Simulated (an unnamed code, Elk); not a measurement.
**Where the states of TiB$_{2}$ lie**

```
Ti B
1.0
     3.02920    0.00000    0.00000
    -1.51460    2.62336    0.00000
     0.00000    0.00000    3.22840
Ti B
1 2
Cartesian
  0.0000 0.0000 0.0000
  0.0000 1.7489 1.6142
  1.5146 0.8745 1.6142
```

The cell is COD entry 2002799, as deposited and not checked against the literature; nothing was relaxed.

Theory: DFT, PBE, all-electron APW+lo, Dirac cores, scalar-relativistic bands in Elk 11.2.3 with local patches.

Sampling and basis: a Γ-centred 12×12×10 k mesh, Fermi–Dirac smearing of 0.0816 eV, R·Kmax = 8 on the mean sphere radius, lmax = 10, no spin polarisation; the unnamed code's LAPW agrees with Elk's plain run of this crystal in finding no gap (where the two part, Elk's levels and gaps are left out).

Question: Which of the resolved shells contributes most within 0.3 eV of the Fermi level?

Answer: Ti d, with 60 % of all states there; B p follows with 7 %.

Question: Where is the centre of the filled Ti d states between -15 eV and the top of the filled states?

Answer: -3.01 eV from the Fermi level.

Question: Tabulate the density of states.

Answer: States per eV and cell, averaged over 0.4 eV, from -9.8 to 5.9 eV, with energies (bin centres) from the Fermi level; empty bins are left out. The partial columns, the largest 4 alone, are parts inside the muffin-tin spheres by angular momentum, or the part between the spheres (interstitial), summed over atoms of an element.
| E (eV) | total | Ti d | interstitial | B p | B s |
| --- | --- | --- | --- | --- | --- |
| -9.7 | 0.72 | 0.04 | 0.40 | 0.05 | 0.20 |
| -9.3 | 0.42 | 0.02 | 0.23 | 0.04 | 0.12 |
| -8.9 | 0.23 | 0.01 | 0.13 | 0.03 | 0.05 |
| -8.5 | 0.29 | 0.01 | 0.17 | 0.04 | 0.06 |
| -8.1 | 0.57 | 0.03 | 0.32 | 0.09 | 0.11 |
| -7.7 | 0.66 | 0.04 | 0.37 | 0.11 | 0.12 |
| -7.4 | 0.58 | 0.03 | 0.33 | 0.11 | 0.10 |
| -7.0 | 0.54 | 0.03 | 0.31 | 0.11 | 0.08 |
| -6.6 | 0.59 | 0.04 | 0.34 | 0.12 | 0.06 |
| -6.2 | 0.73 | 0.05 | 0.42 | 0.16 | 0.06 |
| -5.8 | 0.82 | 0.06 | 0.47 | 0.20 | 0.05 |
| -5.4 | 0.83 | 0.07 | 0.46 | 0.23 | 0.04 |
| -5.0 | 1.06 | 0.10 | 0.59 | 0.29 | 0.04 |
| -4.7 | 1.14 | 0.12 | 0.62 | 0.32 | 0.03 |
| -4.3 | 1.25 | 0.14 | 0.68 | 0.35 | 0.03 |
| -3.9 | 1.47 | 0.18 | 0.80 | 0.40 | 0.02 |
| -3.5 | 1.81 | 0.29 | 0.98 | 0.46 | 0.01 |
| -3.1 | 2.09 | 0.42 | 1.09 | 0.50 | 0.01 |
| -2.7 | 1.45 | 0.34 | 0.74 | 0.32 | 0.00 |
| -2.3 | 0.99 | 0.31 | 0.48 | 0.18 | 0.00 |
| -2.0 | 0.94 | 0.36 | 0.43 | 0.12 | 0.00 |
| -1.6 | 0.98 | 0.43 | 0.43 | 0.10 | 0.00 |
| -1.2 | 0.86 | 0.40 | 0.36 | 0.08 | 0.00 |
| -0.8 | 0.61 | 0.31 | 0.24 | 0.05 | 0.00 |
| -0.4 | 0.29 | 0.16 | 0.11 | 0.02 | 0.00 |
| 0.0 | 0.21 | 0.12 | 0.07 | 0.01 | 0.00 |
| 0.4 | 0.57 | 0.34 | 0.18 | 0.04 | 0.00 |
| 0.7 | 0.97 | 0.61 | 0.28 | 0.06 | 0.00 |
| 1.1 | 1.27 | 0.82 | 0.34 | 0.08 | 0.00 |
| 1.5 | 1.66 | 1.09 | 0.43 | 0.11 | 0.01 |
| 1.9 | 2.14 | 1.43 | 0.51 | 0.15 | 0.02 |
| 2.3 | 2.43 | 1.74 | 0.50 | 0.14 | 0.02 |
| 2.7 | 2.80 | 2.07 | 0.50 | 0.17 | 0.03 |
| 3.1 | 2.70 | 1.95 | 0.47 | 0.20 | 0.04 |
| 3.4 | 1.56 | 1.05 | 0.30 | 0.14 | 0.05 |
| 3.8 | 1.32 | 0.82 | 0.28 | 0.14 | 0.05 |
| 4.2 | 1.27 | 0.78 | 0.27 | 0.14 | 0.05 |
| 4.6 | 1.11 | 0.69 | 0.23 | 0.11 | 0.05 |
| 5.0 | 0.61 | 0.33 | 0.16 | 0.07 | 0.02 |
| 5.4 | 0.78 | 0.38 | 0.22 | 0.11 | 0.03 |
| 5.8 | 0.88 | 0.39 | 0.27 | 0.15 | 0.03 |

Wall time of the runs with 3 atoms in the input: unnamed code, 29 s on one thread (processor not recorded). The unnamed code was a development build.
